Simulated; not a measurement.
# SbAs (R3m): a series of runs

One crystal, SbAs, is run at these levels: PBE; tasks: single point.

Program: an electronic-structure code. These are calculated values, not measurements. Logs are shortened: lines on timing, memory, paths and dates and some standing lists are left out, and cuts for length are marked.

## Step 1: The structure

It takes space group R3m (No. 160, trigonal). The conventional cell has a = 4.065 Å, b = 4.065 Å, c = 11.150 Å, α = 90.00°, β = 90.00°, γ = 120.00°. Around Sb (site symmetry 3m) lie 3 As at 2.73 Å. As (site symmetry 3m) has 3 Sb at 2.73 Å as nearest neighbours.

The cell is a database's computed one.

## Step 2: Single point, PBE

The input, input.yaml:

```yaml
crystal:
  lattice:
    - [2.0327141219, 1.1735880455, 3.7165943]
    - [-2.0327141219, 1.1735880455, 3.7165943]
    - [0.0, -2.3471760909, 3.7165943]
  atoms:
    - { symbol: Sb, position: [0.77090159, 0.77090159, 0.77090159] }
    - { symbol: As, position: [0.22910041, 0.22910041, 0.22910041] }
kpoints:
  mp_grid: { grid: [5, 5, 5] }
scf:
  occupations: { method: fermi_dirac, width: 0.02 }
hamiltonian:
  xc: pbe
  pseudopotentials: { kind: all_electron, lapw: { basis_error: 0.004 } }
output:
  forces: true
  stress: true
  eigenvalues: true
```

Potentials or basis: all-electron LAPW, scalar-relativistic.

Command:

```sh
$ dft run input.yaml --threads 1 --pin off --max-ram 3072MiB --backend cpu --events-out ev --progress --plain --runs-dir out
```

What it wrote:

```text
Warning: RAYON_NUM_THREADS=1 ignored (pool sized by the plan → 1); use --threads N
LAPW: plane waves up to 7.438 Å⁻¹, error target 4.0e-3 eV per atom; small_component_spin mean_spin; As in spheres of 1.319 Å, 23 of its electrons in bands, Dirac shells []; Sb in spheres of 1.410 Å, 23 of its electrons in bands, Dirac shells [] (how accurate: hamiltonian.pseudopotentials.lapw.basis_error, Limitations)
Engine: dft, x86_64-unknown-linux-gnu
Pseudopotentials: kind: all_electron
Pseudopotential: Sb, LAPW, valence charge 23, lapw/all_electron/scalar/gaussian/Sb, Koelling and Harmon's equation, gaussian nucleus
Pseudopotential: As, LAPW, valence charge 23, lapw/all_electron/scalar/gaussian/As, Koelling and Harmon's equation, gaussian nucleus
Functional definition: PBE
  parameter kappa = 0.804
  parameter beta = 0.06672455060314922
  exchange = pbe_x(kappa = kappa, mu = beta*pi^2/3)
  correlation = pbe_c(beta = beta)
Crystal: 2 atoms, lattice volume = 53.197 Å³
Basis set: ecut = 210.7588729111242 eV, 375 PW (Γ), FFT grids on a1−a3, a2−a3, a3, exchange–correlation at level 2
Bands: 28, of which v1, the nominal top of the filled ones, is band 23 counted from 1 (22 counted from 0)
Symmetry: 6 space group operations
Space group: R3m (ITA 160), of the structure as read, at distance tolerance 3.8e-5 Å
k-points: 19 of 125 (time reversal used)
Non-local potential: Sb, projectors of the file, none
Non-local potential: As, projectors of the file, none
Initial density: superposition of atomic densities (chi_scale 0.1, normalization cell, long waves kept (reshape's long-wave potential 0.00 eV rms))
Initial wavefunctions: plane waves of lowest kinetic energy (no species holds an atomic orbital)
Functional: x = pbe(κ = 0.804, μ = 0.2195149727645171), c = pbe(β = 0.06672455060314922)
iter 1 solved again at ethr=6.34e-4 eV; its pass at ethr=1.00e-1 eV (dr2=2.92e-1 eV) is discarded
SCF iter   1: F=—  HF=-237892.234734 eV  |F-HF|=—  |Δ(HF+E_count)|=         —  Δρ=1.87e-2  dr2=2.92e-1  ethr=6.34e-4  ⟨swp⟩=2.3  Hψ=3378  notcnv=0
preconditioner: auto → none  [insulator: Δε(μ)=0.161 eV  Ē_g=10.193 eV  σ=0.020 eV  W_gap=0.97  n_scr=14 (ndim 8)  ℏωp=16.1 eV  f_vac=0.021  D(μ)=0.16/eV (n_scr^D=0)  ε∞_Penn≈3.5]
SCF iter   2: F=—  HF=-237892.188952 eV  |F-HF|=—  |Δ(HF+E_count)|=   4.58e-2  Δρ=8.39e-3  dr2=4.57e-2  ethr=6.34e-4  ⟨swp⟩=2.3  Hψ=1641  notcnv=0
SCF iter   3: F=—  HF=-237892.176216 eV  |F-HF|=—  |Δ(HF+E_count)|=   1.27e-2  Δρ=4.53e-3  dr2=1.03e-2  ethr=9.93e-5  ⟨swp⟩=2.0  Hψ=1636  notcnv=0
iter 4 solved again at ethr=1.73e-6 eV; its pass at ethr=2.25e-5 eV (dr2=7.97e-4 eV) is discarded
SCF iter   4: F=—  HF=-237892.176356 eV  |F-HF|=—  |Δ(HF+E_count)|=         —  Δρ=1.31e-3  dr2=7.97e-4  ethr=1.73e-6  ⟨swp⟩=2.0  Hψ=2653  notcnv=0
the basis was enlarged: its passes take 52.4 KiB over the memory plan, 1 of 1 planned eigensolver slots
SCF iter   5: F=—  HF=-237892.176210 eV  |F-HF|=—  |Δ(HF+E_count)|=   1.45e-4  Δρ=2.12e-4  dr2=2.15e-5  ethr=1.73e-6  ⟨swp⟩=2.0  Hψ=1550  notcnv=0
SCF iter   6: F=—  HF=-237892.176220 eV  |F-HF|=—  |Δ(HF+E_count)|=   9.10e-6  Δρ=3.10e-5  dr2=4.06e-7  ethr=4.66e-8  ⟨swp⟩=2.7  Hψ=1562  notcnv=0
SCF iter   7: F=-237892.176220 eV  HF=-237892.176220 eV  |F-HF|=2.60e-8  |Δ(HF+E_count)|=   2.36e-8  Δρ=7.95e-6  dr2=2.67e-8  ethr=8.82e-10  ⟨swp⟩=2.9  Hψ=1605  notcnv=0
SCF 1 converged in 7 iterations: F = -237892.176220 eV  dr2 = 2.67e-8
SCF converged after 7 iterations
Free energy (F): -237892.176220 eV
Harris-Foulkes:  -237892.176220 eV  (|F-HF|=2.60e-8)
Internal energy: -237892.175743 eV  (E = F + TS)
E sigma→0 (E₀):  -237892.175981 eV
Entropy (-TS):   -0.000477 eV (-0.239 meV/atom)
Fermi energy:    11.806816 eV
--- Per-component energies (eV) ---
  E_band       = -2195.430898
  E_kinetic    = 248768.575962
  E_xc         = -6925.226629
  E_electrostatic = -479735.525075  (all electrons and nuclei)
  E_smearing   = -0.000477  (= −TS)
  E_closure    = 0.000000  (closes the sum)
  E_atoms      = -237883.323395  (free atoms, spherical and without spin; not in F)
  Σ components = -237892.176220   (vs F -237892.176220, Δ=0.00e0)
  Basis errors (estimates in eV, not in F): energy 1.6e-3 per atom: plane waves 1.5e-3 (8.9e-4 summed), levels above the bands 7.6e-135, relativity 2.6e-7, radial functions 1.3e-4, core shells 1.2e-8; eigenvalues (radial functions only) 9.3e-6; not estimated: angular momenta, meshes, grids; target (lapw.basis_error) 4.0e-3; muffin-tin radii As 1.319 Å, Sb 1.410 Å
--- Forces (eV/Å), atoms counted from 1 ---
  atom   1  Sb     0.00000000    -0.00000000    -0.03904138
  atom   2  As     0.00000000     0.00000000     0.03903533
  max |Σ_I F_I| component: 6.05e-6 eV/Å
--- Stress (GPa, compression-positive) ---
        1.540482       0.000000      -0.000000
        0.000000       1.540482      -0.000000
       -0.000000      -0.000000      -0.596749
  P = ⅓ Tr σ = 0.8281 GPa (8.281 kbar)
--- Band table (eV; the first three rows and the last of 19) ---
  k-point 0: bands = ["-173.9001", "-132.9731", "-117.2755", "-117.2755", "-117.2651", "-85.9511", "-85.9511", "-85.9255", "-24.3124", "-24.3124", "-24.3026", "-24.3026", "-24.2975", "-17.7682", "-17.7682", "-17.7403", "-17.7403", "-17.7338", "-1.9196", "6.1210", "9.3968", "9.8568", "9.8568", "13.5651", "14.5179", "14.5179", "17.7546", "17.7546"]
  k-point 1: bands = ["-173.9001", "-132.9731", "-117.2755", "-117.2755", "-117.2651", "-85.9511", "-85.9511", "-85.9255", "-24.3122", "-24.3120", "-24.3025", "-24.3025", "-24.2972", "-17.7690", "-17.7653", "-17.7414", "-17.7411", "-17.7317", "-1.4653", "4.7692", "9.3641", "9.6521", "10.1310", "13.2643", "13.7121", "13.8529", "16.9110", "17.4675"]
  k-point 2: bands = ["-173.9001", "-132.9731", "-117.2755", "-117.2755", "-117.2651", "-85.9511", "-85.9511", "-85.9255", "-24.3120", "-24.3113", "-24.3024", "-24.3023", "-24.2969", "-17.7706", "-17.7607", "-17.7431", "-17.7423", "-17.7283", "-0.2272", "2.4532", "9.2989", "9.3955", "10.8796", "11.8785", "12.3834", "12.8961", "18.4385", "19.9029"]
  k-point 18: bands = ["-173.9001", "-132.9731", "-117.2755", "-117.2755", "-117.2651", "-85.9511", "-85.9511", "-85.9255", "-24.3122", "-24.3119", "-24.3023", "-24.3021", "-24.2970", "-17.7701", "-17.7661", "-17.7404", "-17.7391", "-17.7305", "-0.3645", "2.6700", "7.4253", "9.3464", "10.5030", "13.4947", "13.5081", "15.7060", "18.2220", "19.7309"]
```

Run time: 13 s. Hardware: 1 thread of Intel Xeon at 2.50GHz (Skylake/Cascade Lake), shared host; peak memory 0.27 GiB.

Results:

| Quantity | Value |
| --- | --- |
| Free energy | -237892.1762 eV |
| Pressure | 0.8 GPa |
| Largest force | 0.039 eV/Å |
| Band gap on the k mesh | 0.14 eV, indirect (least direct gap 0.40 eV) |

Forces in eV/Å, atoms in the order of the input:
```
Sb   0.000  0.000 -0.039
As   0.000  0.000  0.039
```

Stress tensor (GPa, compression positive):
```
 1.54  0.00  0.00
 0.00  1.54  0.00
 0.00  0.00 -0.60
```

Caveat: spin-orbit coupling is left out, which moves the levels of the heavy elements; an odd mesh through Γ misses points on the zone boundary, where band edges often lie.

## Step 3: Single point, PBE

Edit input.yaml of step 2 so:

```diff
@@ -9,8 +9,8 @@
 kpoints:
-  mp_grid: { grid: [5, 5, 5] }
+  mp_grid: { grid: [8, 8, 8] }
 scf:
-  occupations: { method: fermi_dirac, width: 0.02 }
+  occupations: { method: gaussian, width: 0.012 }
 hamiltonian:
   xc: pbe
-  pseudopotentials: { kind: all_electron, lapw: { basis_error: 0.004 } }
+  pseudopotentials: { kind: all_electron, lapw: { basis_error: 0.001 } }
 output:
```

Potentials or basis: all-electron LAPW, scalar-relativistic.

Command:

```sh
$ dft run input.yaml --threads 1 --pin off --max-ram 3072MiB --backend cpu --events-out ev --progress --plain --runs-dir out
```

It took 63 s on 1 thread of Intel Xeon at 2.50GHz (Skylake/Cascade Lake), shared host; peak memory 0.4 GiB.

It converged, with:

```
Free energy            : -237892.1418 eV
Pressure               : 1.2 GPa
Largest force          : 0.161 eV/Å
Band gap on the k mesh : none (metal or under the smearing width)
```

Forces in eV/Å, atoms in the order of the input:
```
Sb   0.000  0.000 -0.161
As   0.000  0.000  0.161
```

Stress tensor (GPa, compression positive):
```
1.37 0.00 0.00
0.00 1.37 0.00
0.00 0.00 0.71
```

Levels at points of the mesh, in eV from the Fermi level:
```tsv
k point	band 19	band 20	band 21	band 22	band 23	band 24	band 25	band 26	band 27	band 28
(0.00, 0.00, 0.00)	-13.70	-5.64	-2.36	-1.92	-1.92	1.77	2.74	2.74	5.98	5.98
(0.00, 0.00, -0.50)	-11.53	-9.95	-2.45	-2.43	-0.56	-0.31	0.36	0.99	7.74	8.43
(0.00, -0.50, -0.50)	-11.42	-8.67	-5.55	-3.91	-3.77	1.51	4.88	5.82	6.53	9.66
(-0.50, -0.50, -0.50)	-12.48	-9.29	-1.60	-1.60	-0.71	0.58	0.58	1.39	7.10	9.45
```

## Step 4: Single point, PBE

Edit input.yaml of step 3 so:

```diff
@@ -11,3 +11,3 @@
 scf:
-  occupations: { method: gaussian, width: 0.012 }
+  occupations: { method: gaussian, width: 0.018 }
 hamiltonian:
```

Potentials or basis: all-electron LAPW, scalar-relativistic.

Command:

```sh
$ dft run input.yaml --threads 1 --pin off --max-ram 3072MiB --backend cpu --events-out ev --progress --plain --runs-dir out
```

What it wrote:

```text
Warning: RAYON_NUM_THREADS=1 ignored (pool sized by the plan → 1); use --threads N
LAPW: plane waves up to 8.115 Å⁻¹, error target 1.0e-3 eV per atom; small_component_spin mean_spin; As in spheres of 1.323 Å, 23 of its electrons in bands, Dirac shells []; Sb in spheres of 1.406 Å, 23 of its electrons in bands, Dirac shells [] (how accurate: hamiltonian.pseudopotentials.lapw.basis_error, Limitations)
[... 9 set-up lines as earlier in the session ...]
Crystal: 2 atoms, lattice volume = 53.197 Å³
Basis set: ecut = 250.90821545385248 eV, 483 PW (Γ), exchange–correlation at level 2
Bands: 28, of which v1, the nominal top of the filled ones, is band 23 counted from 1 (22 counted from 0)
[... 2 set-up lines as earlier in the session ...]
k-points: 65 of 512 (time reversal used)
[... 5 set-up lines as earlier in the session ...]
iter 1 solved again at ethr=6.64e-4 eV; its pass at ethr=1.00e-1 eV (dr2=3.05e-1 eV) is discarded
SCF iter   1: F=—  HF=-237892.202272 eV  |F-HF|=—  |Δ(HF+E_count)|=         —  Δρ=1.93e-2  dr2=3.06e-1  ethr=6.64e-4  ⟨swp⟩=2.3  Hψ=11584  notcnv=0
preconditioner: auto → none  [insulator: Δε(μ)=0.118 eV  Ē_g=10.189 eV  σ=0.018 eV  W_gap=0.50  n_scr=14 (ndim 8)  ℏωp=16.1 eV  f_vac=0.020  D(μ)=0.73/eV (n_scr^D=0)  ε∞_Penn≈3.5]
SCF iter   2: F=—  HF=-237892.154752 eV  |F-HF|=—  |Δ(HF+E_count)|=   4.75e-2  Δρ=8.64e-3  dr2=4.83e-2  ethr=6.64e-4  ⟨swp⟩=2.2  Hψ=5589  notcnv=0  defer=1
SCF iter   3: F=—  HF=-237892.141795 eV  |F-HF|=—  |Δ(HF+E_count)|=   1.30e-2  Δρ=4.70e-3  dr2=1.15e-2  ethr=1.05e-4  ⟨swp⟩=2.1  Hψ=5575  notcnv=0
iter 4 solved again at ethr=2.13e-6 eV; its pass at ethr=2.50e-5 eV (dr2=9.82e-4 eV) is discarded
SCF iter   4: F=—  HF=-237892.142025 eV  |F-HF|=—  |Δ(HF+E_count)|=         —  Δρ=1.45e-3  dr2=9.81e-4  ethr=2.13e-6  ⟨swp⟩=2.0  Hψ=9206  notcnv=0
the basis was enlarged: its passes take 179.5 KiB over the memory plan, 1 of 1 planned eigensolver slots
SCF iter   5: F=—  HF=-237892.141878 eV  |F-HF|=—  |Δ(HF+E_count)|=   1.48e-4  Δρ=2.47e-4  dr2=2.88e-5  ethr=2.13e-6  ⟨swp⟩=2.0  Hψ=5251  notcnv=0
SCF iter   6: F=—  HF=-237892.141889 eV  |F-HF|=—  |Δ(HF+E_count)|=   1.08e-5  Δρ=3.42e-5  dr2=4.52e-7  ethr=6.27e-8  ⟨swp⟩=2.8  Hψ=5329  notcnv=0
SCF iter   7: F=-237892.141888 eV  HF=-237892.141888 eV  |F-HF|=2.33e-8  |Δ(HF+E_count)|=   1.16e-7  Δρ=8.62e-6  dr2=3.63e-8  ethr=9.83e-10  ⟨swp⟩=3.0  Hψ=5466  notcnv=0
SCF 1 converged in 7 iterations: F = -237892.141888 eV  dr2 = 3.63e-8
SCF converged after 7 iterations
Free energy (F): -237892.141888 eV
Harris-Foulkes:  -237892.141888 eV  (|F-HF|=2.33e-8)
Internal energy: -237892.141769 eV  (E = F + TS)
E sigma→0 (E₀):  -237892.141829 eV
Entropy (-TS):   -0.000119 eV (-0.060 meV/atom)
Fermi energy:    11.779292 eV
--- Per-component energies (eV) ---
  E_band       = -2194.665780
  E_kinetic    = 248768.871009
  E_xc         = -6925.289822
  E_electrostatic = -479735.722956  (all electrons and nuclei)
  E_smearing   = -0.000119  (= −TS)
  E_closure    = 0.000000  (closes the sum)
  E_atoms      = -237883.323395  (free atoms, spherical and without spin; not in F)
  Σ components = -237892.141888   (vs F -237892.141888, Δ=0.00e0)
  Basis errors (estimates in eV, not in F): energy 4.3e-4 per atom: plane waves 3.8e-4 (2.2e-4 summed), levels above the bands 0.0e0, relativity 4.4e-8, radial functions 4.4e-5, core shells 1.3e-8; eigenvalues (radial functions only) 1.1e-6; not estimated: angular momenta, meshes, grids; target (lapw.basis_error) 1.0e-3; muffin-tin radii As 1.323 Å, Sb 1.406 Å
--- Forces (eV/Å), atoms counted from 1 ---
  atom   1  Sb     0.00000000    -0.00000000    -0.16114010
  atom   2  As     0.00000000     0.00000000     0.16111813
  max |Σ_I F_I| component: 2.20e-5 eV/Å
--- Stress (GPa, compression-positive) ---
        1.373677       0.000000      -0.000000
        0.000000       1.373677      -0.000000
        0.000000      -0.000000       0.711801
  P = ⅓ Tr σ = 1.1531 GPa (11.531 kbar)
--- Band table (eV; the first three rows and the last of 65) ---
  k-point 0: bands = ["-173.8744", "-132.9617", "-117.2512", "-117.2512", "-117.2364", "-85.9403", "-85.9403", "-85.9129", "-24.2889", "-24.2889", "-24.2761", "-24.2761", "-24.2698", "-17.7586", "-17.7586", "-17.7293", "-17.7293", "-17.7227", "-1.9161", "6.1393", "9.4149", "9.8585", "9.8585", "13.5526", "14.5169", "14.5169", "17.7636", "17.7636"]
  k-point 1: bands = ["-173.8744", "-132.9617", "-117.2512", "-117.2512", "-117.2364", "-85.9404", "-85.9403", "-85.9129", "-24.2889", "-24.2888", "-24.2761", "-24.2761", "-24.2697", "-17.7589", "-17.7573", "-17.7298", "-17.7296", "-17.7219", "-1.7371", "5.5413", "9.4526", "9.7652", "9.9174", "13.6261", "14.0922", "14.2461", "16.9514", "17.4860"]
  k-point 2: bands = ["-173.8744", "-132.9617", "-117.2512", "-117.2512", "-117.2364", "-85.9404", "-85.9404", "-85.9129", "-24.2888", "-24.2883", "-24.2760", "-24.2760", "-24.2695", "-17.7598", "-17.7543", "-17.7309", "-17.7305", "-17.7197", "-1.2118", "4.1991", "9.3262", "9.5710", "10.3259", "12.9029", "13.3872", "13.5801", "17.1530", "17.7802"]
  k-point 64: bands = ["-173.8744", "-132.9617", "-117.2512", "-117.2512", "-117.2364", "-85.9403", "-85.9403", "-85.9129", "-24.2888", "-24.2888", "-24.2757", "-24.2757", "-24.2696", "-17.7598", "-17.7598", "-17.7275", "-17.7275", "-17.7211", "-0.7055", "2.4863", "10.1820", "10.1820", "11.0699", "12.3642", "12.3642", "13.1711", "18.8773", "21.2287"]
```

Run time: 56 s. Hardware: 1 thread of Intel Xeon at 2.50GHz (Skylake/Cascade Lake), shared host; peak memory 0.39 GiB.

Results:

| Property | Result |
| --- | --- |
| Free energy | -237892.1419 eV |
| Pressure | 1.2 GPa |
| Largest force | 0.161 eV/Å |
| Band gap on the k mesh | none (metal or under the smearing width) |

Forces in eV/Å, atoms in the order of the input:
```
Sb   0.000  0.000 -0.161
As   0.000  0.000  0.161
```

Levels at points of the mesh, in eV from the Fermi level:
| k point | band 19 | band 20 | band 21 | band 22 | band 23 | band 24 | band 25 | band 26 | band 27 | band 28 |
| --- | --- | --- | --- | --- | --- | --- | --- | --- | --- | --- |
| (0.00, 0.00, 0.00) | -13.70 | -5.64 | -2.36 | -1.92 | -1.92 | 1.77 | 2.74 | 2.74 | 5.98 | 5.98 |
| (0.00, 0.00, -0.50) | -11.53 | -9.95 | -2.45 | -2.43 | -0.56 | -0.31 | 0.36 | 0.99 | 7.74 | 8.43 |
| (0.00, -0.50, -0.50) | -11.42 | -8.67 | -5.55 | -3.91 | -3.77 | 1.51 | 4.88 | 5.82 | 6.53 | 9.66 |
| (-0.50, -0.50, -0.50) | -12.48 | -9.29 | -1.60 | -1.60 | -0.71 | 0.58 | 0.58 | 1.39 | 7.10 | 9.45 |

## Step 5: Single point, PBE

Edit input.yaml of step 4 so:

```diff
@@ -11,3 +11,3 @@
 scf:
-  occupations: { method: gaussian, width: 0.018 }
+  occupations: { method: gaussian, width: 0.017 }
 hamiltonian:
```

Command:

```sh
$ dft run input.yaml --threads 1 --pin off --max-ram 3072MiB --backend cpu --events-out ev --progress --plain --runs-dir out
```

It took 61 s on 1 thread of Intel Xeon at 2.50GHz (Skylake/Cascade Lake), shared host; peak memory 0.39 GiB.

The run converged. Its results:

```
Free energy            : -237892.1419 eV
Pressure               : 1.2 GPa
Largest force          : 0.161 eV/Å
Band gap on the k mesh : none (metal or under the smearing width)
```

Forces in eV/Å, atoms in the order of the input:
```
Sb   0.000  0.000 -0.161
As   0.000  0.000  0.161
```

Stress tensor (GPa, compression positive):
```
1.37 0.00 0.00
0.00 1.37 0.00
0.00 0.00 0.71
```

Levels at points of the mesh, in eV from the Fermi level:
| k point | band 19 | band 20 | band 21 | band 22 | band 23 | band 24 | band 25 | band 26 | band 27 | band 28 |
| --- | --- | --- | --- | --- | --- | --- | --- | --- | --- | --- |
| (0.00, 0.00, 0.00) | -13.70 | -5.64 | -2.36 | -1.92 | -1.92 | 1.77 | 2.74 | 2.74 | 5.98 | 5.98 |
| (0.00, 0.00, -0.50) | -11.53 | -9.95 | -2.45 | -2.43 | -0.56 | -0.31 | 0.36 | 0.99 | 7.74 | 8.43 |
| (0.00, -0.50, -0.50) | -11.42 | -8.67 | -5.55 | -3.91 | -3.77 | 1.51 | 4.88 | 5.82 | 6.53 | 9.66 |
| (-0.50, -0.50, -0.50) | -12.48 | -9.29 | -1.60 | -1.60 | -0.71 | 0.58 | 0.58 | 1.39 | 7.10 | 9.45 |

Spin-orbit coupling is left out, which matters for the levels of Sb.

## Step 6: Summary

```tsv
k mesh	cutoff (eV)	smearing	basis error allowed	gap on the mesh (eV)	pressure (GPa)	largest force (eV/Å)
5 × 5 × 5	211	fermi-dirac 0.02 eV	0.004 eV/atom	0.14	0.8	0.04
8 × 8 × 8	251	gaussian 0.012 eV	0.001 eV/atom	none	1.2	0.16
8 × 8 × 8	251	gaussian 0.018 eV	0.001 eV/atom	none	1.2	0.16
8 × 8 × 8	251	gaussian 0.017 eV	0.001 eV/atom	none	1.2	0.16
```

Alike in all rows: task single point; level PBE; potentials or basis all-electron LAPW, scalar-relativistic; no spin polarisation; cell as given.

On the cell as given the gap runs from zero (PBE) to 0.14 eV (PBE); the meshes differ, which moves gaps too.

Caveats: spin-orbit coupling is left out, which moves the levels of the heavy elements (some runs); an odd mesh through Γ misses points on the zone boundary, where band edges often lie (some runs).

Compare energies only between runs with the same functional and basis.
